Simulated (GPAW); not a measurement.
# TbSe (Fm-3m) in GPAW: single point with PBE

Aim: the single point of TbSe with PBE.

All numbers are computed with GPAW 26.7.0; they aren't measurements. Logs are shortened: lines on timing, memory, paths and dates and some standing lists are left out, and cuts for length are marked. The log counts tension as positive stress, the text compression.

### Step 1. The undisturbed crystal

The structure is cubic, space group Fm-3m (No. 225). Conventional cell: a = 5.741 Å, b = 5.741 Å, c = 5.741 Å, α = 90.00°, β = 90.00°, γ = 90.00°. Around Tb (site symmetry m-3m) lie 6 Se at 2.87 Å. Around Se (site symmetry m-3m) lie 6 Tb at 2.87 Å.

### Step 2. Single point, PBE, collinear spin, ferromagnetic start (atoms moved at random, drawn with an rms of 0.05 Å)

Contents of run.py:

```python
from ase.dft.bandgap import bandgap
from ase.io import read, write
from ase.units import GPa
from gpaw import GPAW, PW

atoms = read('POSCAR')
atoms.set_initial_magnetic_moments([6.0, 0.0])

calc = GPAW(mode=PW(800),
            xc='PBE',
            kpts={'size': (8, 8, 8), 'gamma': True},
            occupations={'name': 'fermi-dirac', 'width': 0.05},
            nbands=26,
            convergence={'density': 1e-05, 'energy': 1e-05},
            maxiter=150,
            txt='gpaw.txt')
atoms.calc = calc
energy = atoms.get_potential_energy()
forces = atoms.get_forces()
stress = atoms.get_stress()
calc.write('gs.gpw')
write('result.traj', atoms)
print(f'Energy: {energy:.6f} eV')
print('Forces (eV/A):')
print(forces.round(4))
print('Stress (GPa):', (stress / GPa).round(3))
print('Moments:', calc.get_magnetic_moments().round(3))
print('Fermi level:', round(calc.get_fermi_level(), 4), 'eV')
print(f'Gap: {bandgap(calc)[0]:.4f} eV, direct: {bandgap(calc, direct=True)[0]:.4f} eV')
```

Contents of POSCAR:

```
TbSe
1.0
    0.0000000000      2.8705000000      2.8705000000
    2.8705000000      0.0000000000      2.8705000000
    2.8705000000      2.8705000000      0.0000000000
Tb Se
1 1
Direct
   -0.0091610000      0.0127140000     -0.0022470000
    0.5034090000      0.5035990000      0.5001510000
```

Potentials or basis: GPAW PAW data sets (gpaw-data 1.2.1), pw.

Started as:

```bash
$ OMP_NUM_THREADS=1 python run.py
```

gpaw.txt:

```text
__  _  _
 | _ |_)|_||  |
 |__||  | ||/\| - 26.7.0

Input parameters:
  mode=PW(ecut=800.0),
  convergence={'density': 1e-05, 'energy': 1e-05},
  kpts=MonkhorstPack(size=(8, 8, 8), gamma=True),
  maxiter=150,
  nbands=26,
  occupations=Occupations(name='fermi-dirac', width=0.05),
  xc=XC(name='PBE')

Diagonalizing LCAO Hamiltonian
Converting LCAO to pw mode

                Se

       Tb

Atoms  # Å, Bohr magnetons
|   | symbol |        x |         y |        z |    initial magnetic moments |
|---|--------|----------|-----------|----------|-----------------------------|
| 0 |     Tb | 0.030046 | -0.032747 | 0.010199 | ( 0.0000,  0.0000,  6.0000) |
| 1 |     Se | 2.881264 |  2.880719 | 2.890616 | ( 0.0000,  0.0000,  0.0000) |

Unit cell  # Å
| periodic |        x |        y |        z |  lengths |    angles |
|----------|----------|----------|----------|----------|-----------|
|      yes | 0.000000 | 2.870500 | 2.870500 | 4.059500 | 60.000000 |
|      yes | 2.870500 | 0.000000 | 2.870500 | 4.059500 | 60.000000 |
|      yes | 2.870500 | 2.870500 | 0.000000 | 4.059500 | 60.000000 |

Number of symmetries: 1
Symmetry operations  # r_c * U_cc + t_c -> r_c
|   | kind |            matrix            |
|---|------|------------------------------|
| 0 |  E   |  1, 0, 0,  0, 1, 0,  0, 0, 1 |

BZ-sampling:
  Number of BZ points: 512
  Number of IBZ points: 260

  Monkhorst-Pack size: [8, 8, 8]
  Monkhorst-Pack shift: [0.0625, 0.0625, 0.0625]

K-points  # in reciprocal-cell coordinates
|     |                                coordinates |     weight |
|-----|--------------------------------------------|------------|
|   0 | (  0.00000000,   0.00000000,   0.00000000) | 0.00195312 |
|   1 | (  0.00000000,   0.00000000,   0.12500000) | 0.00390625 |
|   2 | (  0.00000000,   0.00000000,   0.25000000) | 0.00390625 |
|   3 | (  0.00000000,   0.00000000,   0.37500000) | 0.00390625 |
|   4 | (  0.00000000,   0.00000000,   0.50000000) | 0.00195312 |
|   5 | (  0.00000000,   0.12500000,  -0.37500000) | 0.00390625 |
|   6 | (  0.00000000,   0.12500000,  -0.25000000) | 0.00390625 |
|   7 | (  0.00000000,   0.12500000,  -0.12500000) | 0.00390625 |
|   8 | (  0.00000000,   0.12500000,   0.00000000) | 0.00390625 |
|   9 | (  0.00000000,   0.12500000,   0.12500000) | 0.00390625 |
| ... |                                            |            |
| 259 | (  0.50000000,   0.50000000,   0.50000000) | 0.00195312 |

Plane wave coefficients: 2468
Cutoff: 800.0 eV

Spin-components: 2 (collinear spins)
Bands:           26
Projectors:      13
Spin-degeneracy: 1
Datatype:        complex128

Density:
  Valence electrons: 25.0
  Components: 2
  Grid points: [27 27 27]
  Charge: 0.0  # |e|

Potential:
  Grid points: [27 27 27]

species:
  Tb:
    name:    Terbium
    Z:       65.0
    valence: 19
    core:    46
    charge:  0.0  # [|e|]
    compensation charges:
      type: gauss
      rc: 0.35  # [Å]
      lmax: 2
    cutoffs:
      filter: 1.17  # [Å]
      core: 1.82  # [Å]
    projectors
    | kind |    occ | energy [eV] | rcut [Å] |
    |------|--------|-------------|----------|
    |   5s |  2.000 |     -47.485 |    1.164 |
    |   6s |  2.000 |      -3.705 |    1.164 |
    |   5p |  6.000 |     -24.831 |    1.164 |
    |   6p |  0.000 |      -1.172 |    1.164 |
    |   5d |  0.000 |      -1.301 |    1.164 |
    |   4f |  9.000 |      -3.024 |    1.164 |
    |    d |        |      25.911 |    1.164 |
    |    f |        |      24.187 |    1.164 |

    Using partial waves for Tb as LCAO basis

  Se:
    name:    Selenium
    Z:       34.0
    valence: 6
    core:    28
    charge:  0.0  # [|e|]
    compensation charges:
      type: gauss
      rc: 0.27  # [Å]
      lmax: 2
    cutoffs:
      filter: 1.77  # [Å]
      core: 2.67  # [Å]
    projectors
    | kind |    occ | energy [eV] | rcut [Å] |
    |------|--------|-------------|----------|
    |   4s |  2.000 |     -17.277 |    0.847 |
    |   4p |  4.000 |      -6.512 |    1.005 |
    |    s |        |       9.935 |    0.847 |
    |    p |        |      20.699 |    1.005 |
    |    d |        |       0.000 |    0.847 |

    Using partial waves for Se as LCAO basis

Reference energy: -384718.778748  # eV

eigensolver:
  PPCG
  Converge bands: occupied
  niter=2

density mixing:
  MSR1-Mixer
  Pratt-step length: 0.05
  Maximum mixing coefficient: 0.75
  Old densities: 10
  SVD Regularization: 0.005
  Good broyden scale: 1.0
  Trust region scale: 1.0
  Backstep threshold: 4.0
  History deletion threshold: 6.0
  Fourier metric: weight=20.0, sigma=0.015

occupation numbers:
  Fermi-Dirac:
    width: 0.0500  # eV

poisson solver:
  ecut: 6400.0  # eV

xc functional:
  name: PBE with 2 nearest neighbor stencil

convergence criteria:
- Maximum integral of absolute [dens]ity change: 1e-05 electrons / valence electron
- Maximum [total energy] change in last 3 cyles: 1e-05 eV / valence electron
- Maximum integral of absolute [eigenst]ate change: 4e-08 eV^2 / valence electron
maximum number of iterations: 150

SCF iterations
|iter     | |      energy | eigst |  dens |  magmom |
|---------|-|-------------|-------|-------|---------|
|iter:   1| |  -18.476833 | -0.15 |       |  +5.8306|
|iter:   2| |  -15.393437 | -1.43 | -0.61 |  +5.7433|
|iter:   3| |  -14.699826 | -1.80 | -1.01 |  +5.6866|
|iter:   4| |  -14.738218 | -1.99 | -1.18 |  +5.6280|
|iter:   5| |  -14.671748 | -2.72 | -1.17 |  +5.6574|
|iter:   6| |  -14.683172 | -2.84 | -1.33 |  +5.6709|
|iter:   7| |  -14.695047 | -3.24 | -1.61 |  +5.6487|
|iter:   8| |  -14.693902 | -4.48 | -2.03 |  +5.6139|
|iter:   9| |  -14.694437 | -4.18 | -2.14 |  +5.5378|
|iter:  10| |  -14.694040 | -5.16 | -2.72 |  +5.5340|
|iter:  11| |  -14.693847 | -6.09 | -2.71 |  +5.5343|
|iter:  12| |  -14.693961c| -6.06 | -3.08 |  +5.5253|
|iter:  13| |  -14.693918c| -7.14 | -3.56 |  +5.5251|
|iter:  14| |  -14.693907c| -7.90c| -3.81 |  +5.5249|
|iter:  15| |  -14.693910c| -8.00c| -4.27 |  +5.5248|
|iter:  16| |  -14.693910c| -8.01c| -4.71 |  +5.5249|
|iter:  17| |  -14.693910c| -8.08c| -4.96 |  +5.5249|
|iter:  18| |  -14.693909c| -7.60c| -5.06c|  +5.5249|

Converged in 18 steps
Energy contributions relative to reference atoms: (reference = -384718.778748)

Energy contributions:
  Kinetic:         -32.402022
  Coulomb:          28.236778
  Zero:              1.182626
  External:          0.000000
  Xc:              -11.659826
  Entropy:          -0.102929
  Spinorbit:         0.000000
  ----------------------------
  Free energy:     -14.745374
  Extrapolated:    -14.693909

dipole moment: (0.702158, 30.232340, 0.250382)  # |e|*Ang

Total magnetic moment: (0.000000, 0.000000, 5.524938)

Local magnetic moments
|        x |        y |         z |
|----------|----------|-----------|
| 0.000000 | 0.000000 |  5.565786 |  # Tb   0
| 0.000000 | 0.000000 | -0.009318 |  # Se   1

Fermi level: 10.340
Eigenvalues  # (at kpt = [0.000, 0.000, 0.000])
| band index |      eig [eV] | occ [0-1] |      eig [eV] | occ [0-1] |
|------------|---------------|-----------|---------------|-----------|
|          0 |       -35.998 |     1.000 |       -33.518 |     1.000 |
|        ... |               |           |               |           |
|          4 |        -4.516 |     1.000 |        -4.505 |     1.000 |
|          5 |         5.897 |     1.000 |         7.405 |     1.000 |
|          6 |         5.897 |     1.000 |         7.405 |     1.000 |
|          7 |         5.898 |     1.000 |         7.405 |     1.000 |
|          8 |         6.174 |     1.000 |        10.315 |     0.622 |
|          9 |         6.273 |     1.000 |        10.535 |     0.020 |
[... 8 lines left out ...]
|         18 |        11.421 |     0.000 |        11.465 |     0.000 |
|         19 |        11.502 |     0.000 |        11.965 |     0.000 |
|        ... |               |           |               |           |
|         25 |        25.251 |     0.000 |        25.633 |     0.000 |

No gap
No difference between direct/indirect transitions

Forces  # eV/Ang
|        x |        y |        z |
|----------|----------|----------|
| -0.13919 |  0.31174 |  0.07153 |  # Tb   0
|  0.13908 | -0.31150 | -0.07147 |  # Se   1

Stress tensor  # eV/Ang^3
|         x |         y |         z |
|-----------|-----------|-----------|
| -0.023611 | -0.000165 | -0.000038 |
| -0.000165 | -0.024704 |  0.000085 |
| -0.000038 |  0.000085 | -0.023406 |

# Writing to gs.gpw (mode='')
```

It took 25 min on 1 thread of Intel Xeon Platinum 8259CL at 2.50GHz (Skylake/Cascade Lake), shared host; peak memory 0.91 GiB.

Results:

| Quantity | Value |
| --- | --- |
| Free energy | -14.7454 eV |
| Pressure | 3.8 GPa |
| Largest force | 0.349 eV/Å |
| Band gap on the k mesh | none (metal or under the smearing width) |
| Net moment | 5.52 μB per cell |
| Site moments | Tb +5.57; Se -0.01 μB |

Forces on the atoms (eV/Å):
```
Tb  -0.139  0.312  0.072
Se   0.139 -0.312 -0.071
```

Stress tensor (GPa, compression positive):
```
 3.78  0.03  0.01
 0.03  3.96 -0.01
 0.01 -0.01  3.75
```

Levels at points of the mesh, in eV from the Fermi level:
Spin up:
| k point | band 11 | band 12 | band 13 | band 14 | band 15 | band 16 | band 17 | band 18 | band 19 | band 20 |
| --- | --- | --- | --- | --- | --- | --- | --- | --- | --- | --- |
| (0.00, 0.00, 0.00) | -4.07 | -4.07 | -2.21 | -2.21 | -2.21 | 0.29 | 0.30 | 0.30 | 1.08 | 1.16 |
| (0.00, 0.00, 0.50) | -4.13 | -4.08 | -4.08 | -4.07 | -4.06 | 2.48 | 3.07 | 3.09 | 3.10 | 6.38 |
| (0.00, 0.50, 0.00) | -4.13 | -4.08 | -4.08 | -4.06 | -4.06 | 2.48 | 3.08 | 3.09 | 3.10 | 6.40 |
| (0.00, 0.50, 0.50) | -4.09 | -4.09 | -4.09 | -3.01 | -3.00 | -1.72 | 2.40 | 2.83 | 4.15 | 4.15 |
| (0.50, 0.00, 0.00) | -4.13 | -4.08 | -4.08 | -4.06 | -4.06 | 2.48 | 3.08 | 3.09 | 3.09 | 6.42 |
| (0.50, 0.00, 0.50) | -4.09 | -4.09 | -4.09 | -3.00 | -3.00 | -1.74 | 2.40 | 2.83 | 4.15 | 4.15 |
| (0.50, 0.50, 0.00) | -4.09 | -4.09 | -4.09 | -3.02 | -3.00 | -1.72 | 2.40 | 2.83 | 4.15 | 4.15 |
| (0.50, 0.50, 0.50) | -4.13 | -4.08 | -4.08 | -4.07 | -4.06 | 2.48 | 3.07 | 3.09 | 3.10 | 6.39 |
Spin down:
```tsv
k point	band 6	band 7	band 8	band 9	band 10	band 11	band 12	band 13
(0.00, 0.00, 0.00)	-2.94	-2.93	-2.93	-0.02	0.20	0.20	0.20	0.50
(0.00, 0.00, 0.50)	-6.50	-4.51	-4.51	-0.11	0.02	0.02	0.13	0.13
(0.00, 0.50, 0.00)	-6.50	-4.52	-4.51	-0.11	0.02	0.02	0.13	0.13
(0.00, 0.50, 0.50)	-4.74	-3.50	-3.48	-1.60	0.07	0.08	0.11	0.11
(0.50, 0.00, 0.00)	-6.50	-4.52	-4.52	-0.11	0.02	0.02	0.13	0.13
(0.50, 0.00, 0.50)	-4.74	-3.49	-3.48	-1.61	0.07	0.07	0.11	0.11
(0.50, 0.50, 0.00)	-4.74	-3.50	-3.48	-1.60	0.07	0.08	0.11	0.11
(0.50, 0.50, 0.50)	-6.50	-4.51	-4.51	-0.11	0.02	0.02	0.13	0.13
```

Caveat: one-centre terms of the f shell are cut off; the magnetic or orbital state may not be the lowest; spin-orbit coupling is left out, which moves the levels of the heavy elements; without U or exact exchange the f levels are misplaced, which can close gaps and shift moments and volumes. The state reached can hang on the start; a lower one may exist.
